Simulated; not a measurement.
# PbF4, one cell by several methods

```
CELL_PARAMETERS angstrom
-2.12350 2.12350 4.01500
2.12350 -2.12350 4.01500
2.12350 2.12350 -4.01500
ATOMIC_POSITIONS crystal
Pb 0.00000 0.00000 0.00000
F 0.24500 0.24500 0.00000
F 0.75500 0.75500 0.00000
F 0.50000 0.00000 0.50000
F 0.00000 0.50000 0.50000
```

Atom numbers follow the list: Pb1, F2, F3, F4, F5.

The geometry is COD entry 1528583, unchecked; take it as a test cell.

No spin–orbit coupling, which matters for the heavy atoms here.

Methods: DFT, PBE, PAW with the program's default frozen-core files, scalar-relativistic; DFT, PBE, all-electron PAW with datasets made for the crystal, scalar-relativistic; DFT, PBE, all-electron LAPW, scalar-relativistic.

For PAW: a Γ-centred 7×7×7 k mesh, Fermi–Dirac smearing of 0.01 eV, cutoff 420 eV, no spin polarisation. The crystal-made all-electron datasets (AE datasets) take a cutoff of 480 eV at this cell. LAPW targets a basis error of 1 meV/atom. The runs share mesh, smearing and spin set-up. Plane-wave (PAW) pressures include the program's estimate of the Pulay term.

Stress and pressure are positive in compression.

Levels count from the top of the valence band.

| quantity | PAW | AE datasets | LAPW |
| --- | --- | --- | --- |
| pressure (GPa) | 7.53 | 7.54 | 7.54 |
| stress xx (GPa) | 7.83 | 7.86 | 7.86 |
| stress zz (GPa) | 6.94 | 6.92 | 6.92 |
| force on F2, z (eV/Å) | 0.549 | 0.543 | 0.542 |
| band gap (eV) | 2.216 | 2.220 | 2.220 |
| highest filled level at S0 (eV) | -0.134 | -0.133 | -0.133 |
| lowest empty level at S0 (eV) | 3.991 | 3.997 | 3.997 |
| highest filled level at P (eV) | -0.101 | -0.101 | -0.101 |
| lowest empty level at P (eV) | 5.691 | 5.701 | 5.701 |
| highest filled level at Γ (eV) | -0.228 | -0.228 | -0.228 |
| lowest empty level at Γ (eV) | 2.216 | 2.220 | 2.220 |

PAW's pressure differs from the LAPW value by about 0.01 GPa or less.

Time and hardware: 3 timed runs behind this (inputs of 5 atoms) needed 21 to 55 s of wall time each, on 2 threads of Intel Xeon Platinum 8488C (Sapphire Rapids). Launch command: `dft run input.yaml --threads 2 --pin off --max-ram 6144MiB --backend cpu --events-out ev --progress --plain --runs-dir out`. The hosts were shared with other jobs. The program was a development build.
